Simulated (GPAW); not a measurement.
Write an ASE script for GPAW 26.7.0 that does the following.

- Task: equation of state
- Functional: LDA
- Potentials or basis: JTH PAW 2.0, LDA
- Cutoff: 600 eV
- Basis: pw
- k mesh: 6 × 6 × 3
- Occupations: fermi-dirac, width 0.05 eV
- Spin: no spin polarisation
- Maxiter: 150
- Eos scales: [0.94, 0.96, 0.98, 1.0, 1.02, 1.04, 1.06]
- Data set: Se jth, Ti jth

The structure of TiSe2 lies in TiSe2.cif:

```cif
data_TiSe2
_cell_length_a 3.53600000
_cell_length_b 3.53600000
_cell_length_c 6.00400000
_cell_angle_alpha 90.00000000
_cell_angle_beta 90.00000000
_cell_angle_gamma 120.00000000
_space_group_name_H-M_alt 'P-3m1'
_space_group_name_Hall '-P 3 2"'
_space_group_IT_number 164
loop_
_space_group_symop_operation_xyz
'x,y,z'
'-x,-y,-z'
'-y,x-y,z'
'y,-x+y,-z'
'-x+y,-x,z'
'x-y,x,-z'
'y,x,-z'
'-y,-x,z'
'x-y,-y,-z'
'-x+y,y,z'
'-x,-x+y,-z'
'x,x-y,z'
loop_
_atom_site_label
_atom_site_type_symbol
_atom_site_symmetry_multiplicity
_atom_site_Wyckoff_symbol
_atom_site_fract_x
_atom_site_fract_y
_atom_site_fract_z
_atom_site_occupancy
Se1 Se 2 d 0.6666666667 0.3333333333 0.7448000000 1
Ti1 Ti 1 a 0.0000000000 0.0000000000 0.0000000000 1
```

The input as run:

run.py

```python
from ase.eos import EquationOfState
from ase.io import Trajectory, read
from ase.units import GPa
from gpaw import GPAW, PW, setup_paths

setup_paths.insert(0, '.')

atoms = read('TiSe2.cif')

traj = Trajectory('eos.traj', 'w')
volumes, energies = [], []
for x in [0.94, 0.96, 0.98, 1.0, 1.02, 1.04, 1.06]:
    a = atoms.copy()
    a.set_cell(atoms.cell * x**(1 / 3), scale_atoms=True)
    calc = GPAW(mode=PW(600),
                xc='LDA',
                kpts={'size': (6, 6, 3), 'gamma': True},
                occupations={'name': 'fermi-dirac', 'width': 0.05},
                setups={'Se': 'jth', 'Ti': 'jth'},
                nbands=-12,
                convergence={'density': 1e-05, 'energy': 1e-05},
                maxiter=150,
                txt=f'eos-{x:.2f}.txt')
    a.calc = calc
    energies.append(a.get_potential_energy(force_consistent=True))
    volumes.append(a.get_volume())
    p = -a.get_stress()[:3].mean() / GPa
    calc.write(f'eos-{x:.2f}.gpw')
    traj.write(a)
    print(f'{x:.2f} {volumes[-1]:10.4f} A^3 {energies[-1]:14.6f} eV {p:9.3f} GPa', flush=True)

v0, e0, B = EquationOfState(volumes, energies, eos='birchmurnaghan').fit()
print(f'V0 = {v0:.4f} A^3, E0 = {e0:.6f} eV, B0 = {B / GPa:.2f} GPa')
```

Potentials or basis: JTH PAW 2.0, LDA, pw.

Run with:

```bash
$ OMP_NUM_THREADS=1 python run.py
```

Results of the run:

```
Equilibrium volume                        : 20.47 Å³/atom
Bulk modulus at fixed shape and positions : 92 GPa
Pressure derivative of the bulk modulus   : 4.0 (rough: it moves with the points fitted)
```

Caveat: the program truncates these outside data sets; the cell was scaled at fixed shape and fractional positions, which overstates the stiffness of a crystal with free parameters, most of all of layers and chains.

Wall time 48 s on 1 thread of AMD EPYC 9R45 96-Core Processor (Zen 5), with other jobs on the host, peak memory 0.25 GiB.
